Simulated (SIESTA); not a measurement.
# NbW under changes of volume

One of the cells (16.911 Å³/atom); the others are scaled copies at fixed shape and fractional positions:

```
W Nb
1.0
     1.61743   -2.27363    0.00000
     1.61743    2.27363    0.00000
     0.00000    0.00000    4.59849
W Nb
1 1
Direct
  0.50000 0.50000 0.50000
  0.00000 0.00000 0.00000
```

The cell comes from a database or a generator and needn't be the stable form of this composition.

- Program: SIESTA 5.4.2
- Functional: PBEsol
- Potentials or basis: PseudoDojo 0.4 standard (PBEsol files)
- Basis: DZP (energy shift 0.003 Ry; two zetas on semicore shells)
- Grid cutoff: 800 Ry
- Energy shift: 0.003 Ry
- k mesh: 10 × 10 × 6
- Occupations: fermi-dirac, width 0.05 eV
- Spin: no spin polarisation

| volume (Å³/atom) | energy over the lowest point (meV/atom) | pressure (GPa) |
| --- | --- | --- |
| 15.896 | 28.07 | 12.8 |
| 16.234 | 7.75 | 6.6 |
| 16.572 | 0.00 | 1.0 |
| 16.911 | 3.55 | -4.1 |
| 17.249 | 17.25 | -8.6 |
| 17.587 | ? | ? |
| 17.925 | 71.02 | -16.4 |

Question: What does the run at 17.587 Å³/atom give?

Answer: Energy over the lowest point 40.05 meV/atom; pressure -12.7 GPa.

Worked out: A Birch-Murnaghan fit of order 3 (a polynomial in V^(-2/3)) to the other rows has its minimum at 16.63 Å³/atom with B0 = V·E''(V) = 258 GPa and B' = 4.3 at fixed shape and positions, which overstates the stiffness. It gives 40.04 meV/atom at 17.587 Å³/atom, against the run's 40.05, and -dE/dV = -12.8 GPa, against -12.7.

Energies are extrapolated to zero smearing.

Caveats: short orbitals over semicore shells can move pressures by several GPa; the basis of atomic orbitals isn't converged, which shifts pressures, moduli and gaps.

Cost: 7 timed runs behind this (PBEsol single point; inputs of 2 atoms) needed 83 to 99 s of wall time each (median 89 s), on one thread of Arm Neoverse V2. Launch command of the longest: `siesta NbW.fdf > NbW.out 2>&1`. The hosts were shared, so the times are rough.
